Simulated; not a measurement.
N:

```
N
1.0
     5.56052    0.00000    0.00000
     0.00000    5.56052    0.00000
     0.00000    0.00000    5.56052
N
8
Direct
  0.05740 0.44260 0.55740
  0.44260 0.55740 0.05740
  0.55740 0.05740 0.44260
  0.94260 0.94260 0.94260
  0.94260 0.55740 0.44260
  0.55740 0.44260 0.94260
  0.44260 0.94260 0.55740
  0.05740 0.05740 0.05740
```

```yaml
Program: an electronic-structure code
Task: relaxation of cell and atoms
Functional: PBE
Potentials_or_basis: built-in PAW
Cutoff: "420 eV (not typed: the program's choice for these potentials)"
k_mesh: 5 × 5 × 5
Occupations: fermi-dirac, width 0.05 eV
Spin: no spin polarisation
```

At the start: volume 21.49 Å³/atom.

Q: How do energy, volume and symmetry change on relaxing?

A: It ends after 14 steps and the volume is 28.14 Å³/atom (+30.9 %); space group Pa-3 (No. 205, to 0.05 Å).

Step by step:
| step | energy change (eV) | largest force (eV/Å) | volume (Å³) |
| --- | --- | --- | --- |
| 1 | 0.0000 | 0.6017 | 171.93 |
| 2 | -0.0054 | 0.2047 | 186.31 |
| 3 | -0.0045 | 0.0262 | 186.96 |
| 4 | -0.0046 | 0.0004 | 186.93 |
| 5 | -0.0605 | 0.0070 | 186.93 |
| 6 | -0.0559 | 0.0088 | 195.12 |
| 7 | -0.0244 | 0.0062 | 206.49 |
| 8 | -0.0289 | 0.0041 | 205.38 |
| 9 | -0.0948 | 0.0042 | 205.38 |
| 10 | -0.0830 | 0.0002 | 213.07 |
| 11 | -0.0362 | 0.0465 | 227.17 |
| 12 | -0.0393 | 0.0012 | 226.46 |
| 13 | -0.0451 | 0.0028 | 225.13 |
| 14 | -0.1079 | 0.0050 | 225.13 |

Final structure:
```
N
1.0
     6.08339    0.00000    0.00000
     0.00000    6.08339    0.00000
     0.00000    0.00000    6.08339
N
8
Direct
  0.05229 0.44771 0.55229
  0.44771 0.55229 0.05229
  0.55229 0.05229 0.44771
  0.94771 0.94771 0.94771
  0.94771 0.55229 0.44771
  0.55229 0.44771 0.94771
  0.44771 0.94771 0.55229
  0.05229 0.05229 0.05229
```

Caveat: the volume moved by over 15 %; the plane-wave basis is chosen anew once the cell has moved, so the energies of steps on either side of that aren't comparable; the pressure holds a Pulay correction of +0.3 GPa for the finite cutoff.

The PBE cell relaxation behind this (8 atoms in its input) took 16 s on 4 threads of Arm Neoverse V1, with a peak memory of 0.52 GiB. The command was `dft run input.yaml --threads 4 --pin off --max-ram 11264MiB --backend cpu --events-out ev --progress --plain --runs-dir out`. The host was shared, and the program was a development build.
